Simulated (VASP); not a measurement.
Runs of VASP 6.6.1 on InTe. Symmetry: Fm-3m, No. 225, cubic system. Conventional cell: a = 6.160 Å, b = 6.160 Å, c = 6.160 Å, α = 90.00°, β = 90.00°, γ = 90.00°. Te (site symmetry m-3m) has 6 In at 3.08 Å as nearest neighbours. In (site symmetry m-3m) has 6 Te at 3.08 Å as nearest neighbours. 

| task | level | potentials or basis | spin | cell | k mesh | cutoff (eV) | smearing | gap on the mesh (eV) | pressure (GPa) | relaxed volume (Å³/atom) |
| --- | --- | --- | --- | --- | --- | --- | --- | --- | --- | --- |
| relaxation of cell and atoms | RPBE | VASP PAW PBE potentials, release 64 (Te, In_d) | off | relaxed | 8 × 8 × 8 | 600 | fermi-dirac 0.05 eV | none | 0.0 | 32.41 |
| band structure | BLYP | VASP PAW PBE potentials, release 64 (Te, In_d) | off | as given | 8 × 8 × 8 | 520 | fermi-dirac 0.05 eV | - | (a) | - |
| relaxation of cell and atoms | BLYP | VASP PAW PBE potentials, release 64 (Te, In_d) | off | relaxed | 8 × 8 × 8 | 600 | fermi-dirac 0.05 eV | none | 0.0 | 34.38 |
| relaxation of cell and atoms | revPBE | VASP PAW PBE potentials, release 64 (Te, In_d) | off | relaxed | 8 × 8 × 8 | 600 | fermi-dirac 0.05 eV | none | 0.0 | 32.05 |
| relaxation of cell and atoms | BLYP+D4 | VASP PAW PBE potentials, release 64 (Te, In_d) | off | relaxed from: volume scaled by 1.25 | 8 × 8 × 8 | 600 | fermi-dirac 0.02 eV | none | 0.0 | 30.96 |
| single point | PBEsol+D3 | VASP PAW PBE potentials, release 64 (Te_GW, In_d_GW) | SOC, no magnetisation | as given | 6 × 6 × 6 | 550 | fermi-dirac 0.1 eV | - | -0.8 | - |
| single point | PBE | VASP PAW PBE potentials, release 64 (Te, In_d) | off | as given | 8 × 8 × 8 | 520 | gaussian 0.011 eV | none | (b) | - |

Fill in the values left out.

(a) 7.1; (b) 3.0.

Caveats: the PAW data sets were made with another functional, which shifts forces and pressure a little (some runs); the volume moved by +11 % from the deposited cell, more than functionals usually miss (some runs); spin-orbit coupling is left out, which moves the levels of the heavy elements (some runs); the volume moved by over 15 % at a fixed basis, so the end points are rough (some runs); the volume moved by +18 % from the deposited cell, more than functionals usually miss (some runs); pairwise dispersion overbinds metals, which lowers pressure and volume (some runs).

A k mesh can miss the band edges, and rows without SOC leave out spin-orbit coupling on In, Te.

A gap of «none» marks a metal or a gap under the smearing width.

Wall times with 2 atoms in the input: PBE single point, 33 s; revPBE cell relaxation, 72 s; RPBE cell relaxation, 76 s; PBEsol+D3 single point with spin-orbit coupling, 1.7 min; BLYP band structure, 1.7 min; BLYP+D4 cell relaxation, 2.7 min; BLYP cell relaxation, 3.1 min. They ran on one MPI rank of Intel Xeon Platinum 8259CL (Skylake/Cascade Lake) or Intel Xeon Platinum 8488C (Sapphire Rapids). Launch command of the longest: `mpirun -np 1 vasp_std > vasp.out`. This isn't a like-for-like benchmark. The hosts were shared, so the times are rough.
